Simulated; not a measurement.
Ionic part of the dielectric constant of LiScS$_{2}$, mode by mode

Level of theory: DFT PBE, scalar-relativistic, plane waves, PAW. Cutoff 420 eV, 9×9×9 k-points (Γ-centred), fixed occupations. No spin polarisation. Phonons by linear response, acoustic sum rule imposed.

It takes space group R-3m (No. 166, trigonal). The conventional cell has a = 3.694 Å, b = 3.694 Å, c = 18.262 Å, α = 90.00°, β = 90.00°, γ = 120.00°. Li (site symmetry -3m) is surrounded by 6 S at 2.65 Å. Sc (site symmetry -3m) has 6 S at 2.59 Å as nearest neighbours. S (site symmetry 3m) is surrounded by 3 Sc at 2.59 Å and 3 Li at 2.65 Å.

The primitive cell has V = 71.95 Å³ and ε∞,yy = 7.518. Each polar mode adds Δε = (4.92064×10⁷/V)·S/ν² along y, with S its oscillator strength in e²/amu, ν in cm⁻¹ and V in Å³.

Task: From these modes, find each Δε and ε0,yy.
| ν (cm⁻¹) | S_yy (e²/amu) |
| --- | --- |
| 171.2 | 0.00438 |
| 215.9 | 1.125 |

Result:
| ν (cm⁻¹) | Δε |
| --- | --- |
| 171.2 | 0.10 |
| 215.9 | 16.51 |

The sum is 16.615, so ε0,yy = 24.13; the run's tensor has 24.13.

Task: Where do the longitudinal modes lie for a wave vector along y?

Result: At 171, 386 cm⁻¹. The Lyddane–Sachs–Teller product Π(ν_LO/ν_TO)² = 3.21 matches ε0/ε∞ = 3.21.

Whether LiScS2 exists in this form wasn't checked.

Timing: the PBE phonon run behind this took 3.9 min of wall time on one thread (processor not recorded). The program was a development build.
